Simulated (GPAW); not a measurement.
Runs of GPAW 26.7.0 on HgTe (Coloradoite). It takes space group F-43m (No. 216, cubic). The conventional cell has a = 6.429 Å, b = 6.429 Å, c = 6.429 Å, α = 90.00°, β = 90.00°, γ = 90.00°. Around Hg (site symmetry -43m) lie 4 Te at 2.78 Å. Te (site symmetry -43m) is surrounded by 4 Hg at 2.78 Å. 

| task | level | potentials or basis | spin | cell | k mesh | optimizer | fmax | max steps | convergence | band path | gap on the mesh (eV) | pressure (GPa) | relaxed volume (Å³/atom) |
| --- | --- | --- | --- | --- | --- | --- | --- | --- | --- | --- | --- | --- | --- |
| relaxation of cell and atoms | PBEsol+D3 | PAW data sets generated in the run's folder for this functional, pw | off | relaxed | 7 × 7 × 7 | BFGS | 0.02 eV/Å | 60 | density=1e-05 forces=0.0001 | - | none | 0.0 | 33.33 |
| relaxation of cell and atoms | PBEsol+D3(BJ) | PAW data sets generated in the run's folder for this functional, pw | off | relaxed | 7 × 7 × 7 | BFGS | 0.02 eV/Å | 60 | density=1e-05 forces=0.0001 | - | none | 0.0 | - |
| band structure | PBEsol | PAW data sets generated in the run's folder for this functional, pw | SOC, no magnetisation | as given | 7 × 7 × 7 | - | - | - | - | GXWKGLUWLK,UX | - | 1.7 | - |
| relaxation of cell and atoms | PBEsol+D3(BJ)+ATM | PAW data sets generated in the run's folder for this functional, pw | off | relaxed | 7 × 7 × 7 | BFGS | 0.02 eV/Å | 60 | density=1e-05 forces=0.0001 | - | none | 0.0 | (b) |
| band structure | OLYP | PAW data sets generated in the run's folder for this functional, pw | SOC, no magnetisation | as given | 6 × 6 × 6 | - | - | - | - | GXWKGLUWLK,UX | - | 6.1 | - |
| relaxation of cell and atoms | PBEsol+D4 | PAW data sets generated in the run's folder for this functional, pw | off | relaxed | 7 × 7 × 7 | BFGS | 0.02 eV/Å | 60 | density=1e-05 forces=0.0001 | - | none | 0.0 | (a) |
| relaxation of cell and atoms | PBEsol | PAW data sets generated in the run's folder for this functional, pw | off | relaxed | 7 × 7 × 7 | BFGS | 0.02 eV/Å | 60 | density=1e-05 forces=0.0001 | - | none | 0.1 | 34.42 |

Alike in all rows: cutoff (eV) 600; smearing fermi-dirac 0.05 eV.

Problem. Fill in the values left out.

Solution. (a) 33.68; (b) 33.36.

Caveats: the real-space grid changes only in steps as the cell moves (some runs); pairwise dispersion overbinds metals, which lowers pressure and volume (some runs); spin-orbit coupling was added after a scalar SCF, so levels and gaps hold it while energy, forces, pressure and moments don't (some runs); this program's spin-orbit splittings come out too wide for heavy elements (some runs); the relaxation stopped at its first step, so nothing moved (some runs).

A k mesh can miss the band edges, and rows without SOC leave out spin-orbit coupling on Hg, Te.

A gap of «none» marks a metal or a gap under the smearing width.

Time and hardware: 7 timed runs behind this (inputs of 2 atoms) needed 21 to 83 s of wall time each (median 46 s), on one thread of various Arm Neoverse and Intel Xeon processors. For example: PBEsol+D3(BJ) cell relaxation, 21 s; PBEsol+D3 cell relaxation, 41 s; OLYP band structure, 46 s; PBEsol cell relaxation, 48 s; PBEsol band structure, 71 s; PBEsol+D4 cell relaxation, 83 s. The times give a sense of scale, and aren't a controlled comparison. The hosts were shared with other jobs, which can slow a run.
